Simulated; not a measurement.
CaGaSnH, DFT, LDA, all-electron LAPW, scalar-relativistic, run on 1 thread of Intel(R) Xeon(R) Platinum 8124M CPU @ 3.00GHz (Skylake/Cascade Lake) on a shared host.

The cell comes from COD entry 4124019, which wasn't checked; take it as a given geometry. The listed cell was then made from it by scaling, straining or moving an atom.

Command: `dft run input.yaml --threads 1 --pin off --max-ram 4096MiB --backend cpu --events-out ev --progress --plain --runs-dir out`

```yaml
crystal:
  lattice:
    - [4.3851980078, 0.0, 0.0]
    - [-2.1925990039, 3.7976928754, 0.0]
    - [0.0, 0.0, 4.918221]
  atoms:
    - { symbol: Ca, position: [0.3333333333, 0.6666666667, 0.0] }
    - { symbol: Ga, position: [0.0, 0.0, 0.6164] }
    - { symbol: Sn, position: [0.6666666667, 0.3333333333, 0.4465] }
    - { symbol: H, position: [0.0, 0.0, 0.964] }
kpoints:
  mp_grid: { grid: [8, 8, 6] }
  band_path:
    path:
      - [0.0, 0.0, 0.0]
      - [0.5, 0.0, 0.0]
      - [0.3333333333, 0.3333333333, 0.0]
      - [0.0, 0.0, 0.0]
      - [0.0, 0.0, 0.5]
      - [0.5, 0.0, 0.5]
      - [0.3333333333, 0.3333333333, 0.5]
      - [0.0, 0.0, 0.5]
      - [0.5, 0.0, 0.5]
    npoints: 5
scf:
  occupations: { method: fermi_dirac, width: 0.02 }
hamiltonian:
  xc: lda
  pseudopotentials: { kind: all_electron, lapw: { basis_error: 0.0005 } }
output:
  forces: true
  stress: true
  eigenvalues: true
```

Question: How large is the problem that the program sets up?

Answer: 50 irreducible k-points, 1523 plane waves at Γ, 44 bands.

Question: Estimate the wall time and the peak memory.

Answer: 2.1 min of wall time for 9 SCF iterations, with a peak of 0.74 GiB. Times on shared machines scatter by tens of per cent.
